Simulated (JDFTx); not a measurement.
# Na3P (P6_3/mmc) in JDFTx: relaxation of cell and atoms with PBEsol

Aim: the relaxation of cell and atoms of Na3P with PBEsol.

All numbers are computed with JDFTx 1.7.0 (patched build); they aren't measurements. Logs are shortened: lines on timing, memory, paths and dates and some standing lists are left out, and cuts for length are marked. The log counts tension as positive stress, the text compression.

### Step 1. The crystal as given

The structure is hexagonal, space group P6_3/mmc (No. 194). Conventional cell: a = 4.980 Å, b = 4.980 Å, c = 8.797 Å, α = 90.00°, β = 90.00°, γ = 120.00°. P (site symmetry -6m2) has 11 Na at 2.88 to 3.23 Å as nearest neighbours. Around Na (site symmetry 3m) lie 4 P at 2.93 to 3.23 Å and 7 Na at 2.94 to 3.23 Å. Around Na (site symmetry -6m2) lie 3 P at 2.88 Å and 6 Na at 3.23 Å.

### Step 2. Relaxation of cell and atoms, PBEsol

Na3P.in reads:

```
lattice Hexagonal 9.4108361006 16.6239207183
coords-type Lattice
ion P      0.6666666667     0.3333333333     0.7500000000 1
ion P      0.3333333333     0.6666666667     0.2500000000 1
ion Na     0.6666666667     0.3333333333     0.4170000000 1
ion Na     0.3333333333     0.6666666667     0.9170000000 1
ion Na     0.6666666667     0.3333333333     0.0830000000 1
ion Na     0.3333333333     0.6666666667     0.5830000000 1
ion Na     0.0000000000     0.0000000000     0.7500000000 1
ion Na     0.0000000000     0.0000000000     0.2500000000 1

ion-species pseudo/P.upf
ion-species pseudo/Na.upf
elec-cutoff 44 352
elec-ex-corr gga-PBEsol
kpoint-folding 2 2 1
elec-smearing Fermi 0.0018374661
elec-n-bands 41
electronic-SCF nIterations 100 energyDiffThreshold 1e-09
electronic-minimize nIterations 30 energyDiffThreshold 1e-7
forces-output-coords Cartesian
lattice-minimize nIterations 40 energyDiffThreshold 1e-6

dump-name run.$VAR
dump End Ecomponents EigStats BandEigs Kpoints Forces Stress ElecDensity Dtot KEdensity
```

Potentials or basis: PseudoDojo-SR-PBEsol-0.4.1-standard with smoothed tails.

On the command line:

```
$ jdftx -c 1 -i Na3P.in -o Na3P.out
```

What it wrote:

```text
*************** JDFTx 1.7.0 (patched build) ***************

Input parsed successfully to the following command list (including defaults):
[... the input with its defaults ...]

---------- Setting up symmetries ----------

Found 24 point-group symmetries of the bravais lattice
Found 24 space-group symmetries with basis
Applied RMS atom displacement 4.70542e-10 bohrs to make symmetries exact.

---------- Initializing the Grid ----------
R =
[      9.41084     -4.70542            0  ]
[            0      8.15002            0  ]
[            0            0      16.6239  ]
unit cell volume = 1275.03
G =
[   0.667654    0.38547         -0  ]
[          0   0.770941          0  ]
[          0         -0    0.37796  ]
Minimum fftbox size, Smin = [  80  80  144  ]
Chosen fftbox size, S = [  80  80  144  ]

---------- Initializing tighter grid for wavefunction operations ----------
R =
[      9.41084     -4.70542            0  ]
[            0      8.15002            0  ]
[            0            0      16.6239  ]
unit cell volume = 1275.03
G =
[   0.667654    0.38547         -0  ]
[          0   0.770941          0  ]
[          0         -0    0.37796  ]
Minimum fftbox size, Smin = [  60  60  100  ]
Chosen fftbox size, S = [  60  60  100  ]

---------- Exchange Correlation functional ----------
Initalized PBEsol GGA exchange.
Initalized PBEsol GGA correlation.

---------- Setting up pseudopotentials ----------
Width of ionic core gaussian charges (only for fluid interactions / plotting) set to 0

Reading pseudopotential file 'pseudo/P.upf':
  'P' pseudopotential, 'PBESOL' functional
  Generated using ONCVPSP code by D. R. Hamann
  5 valence electrons, 2 orbitals, 6 projectors, 1001 radial grid points, with lMax = 2
    3S    l: 0   occupation:  2.0   eigenvalue: -0.511448
    3P    l: 1   occupation:  3.0   eigenvalue: -0.201377
  Core radius for overlap checks: 1.66 bohrs.

Reading pseudopotential file 'pseudo/Na.upf':
  'Na' pseudopotential, 'PBESOL' functional
  Generated using ONCVPSP code by D. R. Hamann
  9 valence electrons, 3 orbitals, 4 projectors, 1001 radial grid points, with lMax = 1
    2S    l: 0   occupation:  2.0   eigenvalue: -2.079057
    2P    l: 1   occupation:  6.0   eigenvalue: -1.053074
    3S    l: 0   occupation:  1.0   eigenvalue: -0.099413
  Core radius for overlap checks: 1.48 bohrs.

Initialized 2 species with 8 total atoms.

Folded 1 k-points by 2x2x1 to 4 k-points.

---------- Setting up k-points, bands, fillings ----------
Reduced to 2 k-points under symmetry.
Computing the number of bands and number of electrons
Calculating initial fillings.
nElectrons:  64.000000   nBands: 41   nStates: 2

----- Setting up reduced wavefunction bases (one per k-point) -----
average nbasis = 17778.250 , ideal nbasis = 17774.342

---------- Setting up ewald sum ----------
Optimum gaussian width for ewald sums = 3.058923 bohr.
Real space sum over 847 unit cells with max indices [  5  5  3  ]
Reciprocal space sum over 3549 terms with max indices [  6  6  10  ]

---------- Allocating electronic variables ----------
Initializing wave functions:  linear combination of atomic orbitals
Note: number of bands (41) exceeds available atomic orbitals (38)
P pseudo-atom occupations:   s ( 2 )  p ( 3 )
Na pseudo-atom occupations:   s ( 2 1 )  p ( 6 )
	FillingsUpdate:  mu: +0.279884401  nElectrons: 64.000000
LCAOMinimize: Iter:   0  F: -286.6932243542934202  |grad|_K:  1.455e-02  alpha:  1.000e+00
	FillingsUpdate:  mu: +0.197050749  nElectrons: 64.000000
LCAOMinimize: Iter:   1  F: -286.8945579008815230  |grad|_K:  5.415e-03  alpha:  3.754e-01  linmin: -1.472e-01  cgtest:  6.128e-01
LCAOMinimize: Encountered beta<0, resetting CG.
[... 9 lines of inner loops ...]
LCAOMinimize: Iter:   5  F: -286.9090689306332820  |grad|_K:  2.325e-06  alpha:  5.582e-01  linmin: -3.314e-06  cgtest:  5.384e-02
	FillingsUpdate:  mu: +0.166564551  nElectrons: 64.000000
LCAOMinimize: Iter:   6  F: -286.9090689377942454  |grad|_K:  2.074e-07  alpha:  7.866e-01  linmin: -4.590e-03  cgtest:  4.369e-02
LCAOMinimize: Converged (|Delta F|<1.000000e-06 for 2 iters).

--------- Lattice Minimization ---------

-------- Electronic minimization -----------
Will mix electronic density at each iteration.
	FillingsUpdate:  mu: +0.166564551  nElectrons: 64.000000
	FillingsUpdate:  mu: +0.144978155  nElectrons: 64.000000
SCF: Cycle:  0   F: -286.984396579086251   dF: -7.533e-02   |Residual|: 1.844e-01   |deigs|: 7.997e-02
	FillingsUpdate:  mu: +0.122702742  nElectrons: 64.000000
SCF: Cycle:  1   F: -287.087189064593190   dF: -1.028e-01   |Residual|: 4.146e-02   |deigs|: 1.492e-02
	FillingsUpdate:  mu: +0.120699739  nElectrons: 64.000000
SCF: Cycle:  2   F: -287.088621515115847   dF: -1.432e-03   |Residual|: 1.621e-02   |deigs|: 3.460e-03
	FillingsUpdate:  mu: +0.121359701  nElectrons: 64.000000
SCF: Cycle:  3   F: -287.088735649208104   dF: -1.141e-04   |Residual|: 5.544e-03   |deigs|: 3.822e-03
	FillingsUpdate:  mu: +0.122096529  nElectrons: 64.000000
SCF: Cycle:  4   F: -287.088757621250011   dF: -2.197e-05   |Residual|: 1.800e-03   |deigs|: 1.257e-03
	FillingsUpdate:  mu: +0.121986118  nElectrons: 64.000000
SCF: Cycle:  5   F: -287.088759584786999   dF: -1.964e-06   |Residual|: 8.442e-04   |deigs|: 2.359e-04
	FillingsUpdate:  mu: +0.122007726  nElectrons: 64.000000
SCF: Cycle:  6   F: -287.088759930770607   dF: -3.460e-07   |Residual|: 2.799e-04   |deigs|: 1.417e-04
	FillingsUpdate:  mu: +0.122014647  nElectrons: 64.000000
SCF: Cycle:  7   F: -287.088759987390006   dF: -5.662e-08   |Residual|: 7.488e-05   |deigs|: 4.743e-05
	FillingsUpdate:  mu: +0.122019634  nElectrons: 64.000000
SCF: Cycle:  8   F: -287.088759997063050   dF: -9.673e-09   |Residual|: 6.555e-05   |deigs|: 3.192e-05
	FillingsUpdate:  mu: +0.122019327  nElectrons: 64.000000
SCF: Cycle:  9   F: -287.088760000565401   dF: -3.502e-09   |Residual|: 1.754e-05   |deigs|: 2.401e-05
	FillingsUpdate:  mu: +0.122019706  nElectrons: 64.000000
SCF: Cycle: 10   F: -287.088760001504284   dF: -9.389e-10   |Residual|: 6.784e-06   |deigs|: 1.993e-05
	FillingsUpdate:  mu: +0.122020028  nElectrons: 64.000000
SCF: Cycle: 11   F: -287.088760001882747   dF: -3.785e-10   |Residual|: 2.001e-06   |deigs|: 1.567e-05
SCF: Converged (|Delta E|<1.000000e-09 for 2 iters).
[... 39 lines left out ...]
# Energy components:
   Eewald =     -138.4715813075414417
       EH =      113.6909315952058392
     Eloc =     -303.1883403847363638
      Enl =      -86.9164817166793000
      Exc =      -44.6445970309760725
 Exc_core =        0.6162807345456129
       KE =      171.8255122363399323
-------------------------------------
     Etot =     -287.0882758738417806
       TS =        0.0004841280409452
-------------------------------------
        F =     -287.0887600018827470

LatticeMinimize: Iter:   0  F: -287.088760001882747  |grad|_K:  7.029e-03

#--- Lowdin population analysis ---
# oxidation-state P -1.468 -1.468
# oxidation-state Na +0.517 +0.517 +0.517 +0.517 +0.595 +0.595

-------- Electronic minimization -----------
Will mix electronic density at each iteration.
	FillingsUpdate:  mu: +0.122020028  nElectrons: 64.000000
	FillingsUpdate:  mu: +0.122163993  nElectrons: 64.000000
SCF: Cycle:  0   F: -287.088808514652271   dF: -6.693e-06   |Residual|: 2.462e-04   |deigs|: 1.081e-05
	FillingsUpdate:  mu: +0.122185398  nElectrons: 64.000000
SCF: Cycle:  1   F: -287.088808708036140   dF: -1.934e-07   |Residual|: 6.882e-05   |deigs|: 2.309e-05
	FillingsUpdate:  mu: +0.122191362  nElectrons: 64.000000
SCF: Cycle:  2   F: -287.088808721511327   dF: -1.348e-08   |Residual|: 2.471e-05   |deigs|: 1.081e-05
	FillingsUpdate:  mu: +0.122189593  nElectrons: 64.000000
SCF: Cycle:  3   F: -287.088808722574981   dF: -1.064e-09   |Residual|: 1.039e-05   |deigs|: 5.871e-06
	FillingsUpdate:  mu: +0.122189626  nElectrons: 64.000000
SCF: Cycle:  4   F: -287.088808722781835   dF: -2.069e-10   |Residual|: 4.231e-06   |deigs|: 5.353e-06
	FillingsUpdate:  mu: +0.122189334  nElectrons: 64.000000
SCF: Cycle:  5   F: -287.088808722819067   dF: -3.723e-11   |Residual|: 1.362e-06   |deigs|: 4.572e-06
SCF: Converged (|Delta E|<1.000000e-09 for 2 iters).

Setting wave functions to eigenvectors of Hamiltonian
LatticeMinimize: 	Wolfe criterion not satisfied: alpha: 1  (E-E0)/|gdotd0|: -0.985977  gdotd/gdotd0: 0.972479 (taking cubic step)

-------- Electronic minimization -----------
Will mix electronic density at each iteration.
	FillingsUpdate:  mu: +0.122189334  nElectrons: 64.000000
	FillingsUpdate:  mu: +0.122477682  nElectrons: 64.000000
SCF: Cycle:  0   F: -287.088901315889984   dF: -2.691e-05   |Residual|: 4.951e-04   |deigs|: 2.641e-05
	FillingsUpdate:  mu: +0.122521170  nElectrons: 64.000000
SCF: Cycle:  1   F: -287.088901996710376   dF: -6.808e-07   |Residual|: 1.359e-04   |deigs|: 4.497e-05
	FillingsUpdate:  mu: +0.122531559  nElectrons: 64.000000
SCF: Cycle:  2   F: -287.088902041714732   dF: -4.500e-08   |Residual|: 4.775e-05   |deigs|: 1.550e-05
	FillingsUpdate:  mu: +0.122528828  nElectrons: 64.000000
SCF: Cycle:  3   F: -287.088902044630231   dF: -2.915e-09   |Residual|: 1.875e-05   |deigs|: 3.851e-06
	FillingsUpdate:  mu: +0.122528478  nElectrons: 64.000000
SCF: Cycle:  4   F: -287.088902045267503   dF: -6.373e-10   |Residual|: 7.331e-06   |deigs|: 2.775e-06
	FillingsUpdate:  mu: +0.122528365  nElectrons: 64.000000
SCF: Cycle:  5   F: -287.088902045322470   dF: -5.497e-11   |Residual|: 2.093e-06   |deigs|: 1.395e-06
SCF: Converged (|Delta E|<1.000000e-09 for 2 iters).

Setting wave functions to eigenvectors of Hamiltonian
LatticeMinimize: 	Wolfe criterion not satisfied: alpha: 3  (E-E0)/|gdotd0|: -2.87457  gdotd/gdotd0: 0.917578 (taking cubic step)

-------- Electronic minimization -----------
Will mix electronic density at each iteration.
	FillingsUpdate:  mu: +0.122528365  nElectrons: 64.000000
	FillingsUpdate:  mu: +0.123104693  nElectrons: 64.000000
SCF: Cycle:  0   F: -287.089069077416866   dF: -1.079e-04   |Residual|: 1.000e-03   |deigs|: 4.914e-05
	FillingsUpdate:  mu: +0.123192361  nElectrons: 64.000000
SCF: Cycle:  1   F: -287.089071806733500   dF: -2.729e-06   |Residual|: 2.750e-04   |deigs|: 8.867e-05
	FillingsUpdate:  mu: +0.123213088  nElectrons: 64.000000
SCF: Cycle:  2   F: -287.089071987304976   dF: -1.806e-07   |Residual|: 9.550e-05   |deigs|: 3.072e-05
	FillingsUpdate:  mu: +0.123207769  nElectrons: 64.000000
SCF: Cycle:  3   F: -287.089071998304007   dF: -1.100e-08   |Residual|: 3.902e-05   |deigs|: 7.097e-06
	FillingsUpdate:  mu: +0.123206794  nElectrons: 64.000000
SCF: Cycle:  4   F: -287.089072000889985   dF: -2.586e-09   |Residual|: 1.491e-05   |deigs|: 5.398e-06
	FillingsUpdate:  mu: +0.123206850  nElectrons: 64.000000
SCF: Cycle:  5   F: -287.089072001089676   dF: -1.997e-10   |Residual|: 4.702e-06   |deigs|: 1.427e-06
	FillingsUpdate:  mu: +0.123206385  nElectrons: 64.000000
SCF: Cycle:  6   F: -287.089072001156637   dF: -6.696e-11   |Residual|: 2.067e-06   |deigs|: 8.118e-07
SCF: Converged (|Delta E|<1.000000e-09 for 2 iters).
[... 422 lines left out ...]
# Energy components:
   Eewald =     -139.6971098505379700
       EH =      112.8619392422260859
     Eloc =     -301.1628090766139962
      Enl =      -86.9168450870947709
      Exc =      -44.6661292874776450
 Exc_core =        0.6162807389719454
       KE =      171.8752813657968375
-------------------------------------
     Etot =     -287.0893919547295354
       TS =        0.0002929896107525
-------------------------------------
        F =     -287.0896849443402630

LatticeMinimize: Iter:   6  F: -287.089684944340263  |grad|_K:  7.394e-06  alpha:  1.000e+00  linmin: -3.336e-01
LatticeMinimize: Converged (|Delta F|<1.000000e-06 for 2 iters).

#--- Lowdin population analysis ---
# oxidation-state P -1.480 -1.480
# oxidation-state Na +0.521 +0.521 +0.521 +0.521 +0.598 +0.598

Dumping 'run.eigStats' ...
	eMin: -1.776987 at state 0 ( [ +0.000000 +0.000000 +0.000000 ] spin 0 )
	HOMO: +0.120267 at state 0 ( [ +0.000000 +0.000000 +0.000000 ] spin 0 )
	mu  : +0.128006
	LUMO: +0.134263 at state 0 ( [ +0.000000 +0.000000 +0.000000 ] spin 0 )
	eMax: +0.370677 at state 1 ( [ +0.000000 +0.500000 +0.000000 ] spin 0 )
	HOMO-LUMO gap: +0.013996
	Optical gap  : +0.013996 at state 0 ( [ +0.000000 +0.000000 +0.000000 ] spin 0 )
Done!
```

Run time: 5.7 min. Hardware: 1 thread of Arm Neoverse V1, shared host; peak memory 0.37 GiB.

What came out:

```
Free energy                            : -7812.1083 eV
Relaxed volume                         : 23.09 Å³/atom
Relaxed cell                           : a = 4.977 Å, b = 4.977 Å, c = 8.610 Å, α = 90.00°, β = 90.00°, γ = 120.00°
Space group after relaxing (to 0.05 Å) : P6_3/mmc (No. 194)
Energy gained by relaxing              : 3.1 meV/atom
Ionic steps                            : 7
Pressure after relaxing                : 0.0 GPa
Band gap on the k mesh                 : 0.38 eV, direct
Loewdin charges                        : P -1.48; Na +0.52, +0.60 e
```

Step by step:
```tsv
step	energy change (eV)	largest force (eV/Å)	pressure (GPa)	volume (Å³)
1	0.0000	0.1202	-0.57	188.94
2	-0.0085	0.0886	-0.47	188.10
3	-0.0237	0.0177	-0.12	185.56
4	-0.0251	0.0038	-0.03	184.90
5	-0.0252	0.0009	-0.01	184.75
6	-0.0252	0.0002	0.00	184.72
7	-0.0252	0.0001	0.00	184.71
```

Final structure:
```cif
data_structure
_symmetry_space_group_name_H-M 'P 1'
_symmetry_Int_Tables_number 1
_cell_length_a 4.9772
_cell_length_b 4.9772
_cell_length_c 8.6098
_cell_angle_alpha 90.000
_cell_angle_beta 90.000
_cell_angle_gamma 120.000
_cell_volume 184.71
loop_
_atom_site_label
_atom_site_type_symbol
_atom_site_fract_x
_atom_site_fract_y
_atom_site_fract_z
_atom_site_occupancy
P1 P 0.66667 0.33333 0.75000 1
P2 P 0.33333 0.66667 0.25000 1
Na1 Na 0.66667 0.33333 0.42066 1
Na2 Na 0.33333 0.66667 0.92066 1
Na3 Na 0.66667 0.33333 0.07934 1
Na4 Na 0.33333 0.66667 0.57934 1
Na5 Na 0.00000 0.00000 0.75000 1
Na6 Na 0.00000 0.00000 0.25000 1
```

Caveat: the k mesh is coarse (spacing up to 0.73 Å⁻¹), so the values aren't converged. A hybrid or GW would open this gap; PBEsol tends to underestimate it.
